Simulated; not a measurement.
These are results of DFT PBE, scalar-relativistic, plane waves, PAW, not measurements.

Structure of CsCaBr$_{3}$:

```xyz
5
Lattice="5.7658 0.0000 0.0000 0.0000 5.7658 0.0000 0.0000 0.0000 5.7658" Properties=species:S:1:pos:R:3 pbc="T T T"
Cs    0.0000    0.0000    0.0000
Ca    2.8829    2.8829    2.8829
Br    2.8829    0.0000    2.8829
Br    0.0000    2.8829    2.8829
Br    2.8829    2.8829    0.0000
```

Plane waves to 420 eV, a k mesh through Γ of 4×4×4 on the computed 5-atom cell and Gaussian smearing (0.02 eV); no spin polarisation.

Levels along Γ–X–M–Γ–R–X | R–M, in eV from a zero inside the gap, sorted by energy at each point. Points in fractions of the primitive reciprocal vectors: Γ (0.000 0.000 0.000), X (0.000 0.500 0.000), M (0.500 0.500 0.000), R (0.500 0.500 0.500).
```
point k (1/Å, with 2π) band 17  band 18  band 19  band 20  band 21  band 22  band 23
    Γ             0.000    -2.73    -2.45    -2.45    -2.45     2.20     2.54     2.54
    -             0.272    -2.85    -2.81    -2.54    -2.54     2.61     2.85     3.00
    X             0.545    -2.99    -2.88    -2.60    -2.60     2.70     3.47     3.58
    -             0.817    -3.00    -2.81    -2.79    -2.44     3.12     3.59     3.63
    M             1.090    -3.09    -2.94    -2.94    -2.21     3.60     3.60     3.66
    -             1.475    -2.90    -2.74    -2.69    -2.49     3.04     3.07     3.20
    Γ             1.860    -2.73    -2.45    -2.45    -2.45     2.20     2.54     2.54
    -             2.332    -3.24    -2.52    -2.52    -2.48     3.16     3.31     3.31
    R             2.804    -3.53    -2.20    -2.20    -2.20     3.76     3.76     3.76
    -             3.189    -3.23    -2.53    -2.51    -2.39     3.29     3.63     3.83
    X             3.575    -2.99    -2.88    -2.60    -2.60     2.70     3.47     3.58
    R             3.575    -3.53    -2.20    -2.20    -2.20     3.76     3.76     3.76
    -             3.847    -3.47    -2.46    -2.46    -2.20     3.70     3.70     3.92
    M             4.119    -3.09    -2.94    -2.94    -2.21     3.60     3.60     3.66
```

Spin-orbit coupling is left out, which matters for the bands of heavy elements.

Symmetry holds off the tilts and polar distortions that many cubic perovskites undergo.

Cost: 1 run of about 0.7 core-minutes, on Intel Xeon Platinum 8375C (Ice Lake) (shared hosts).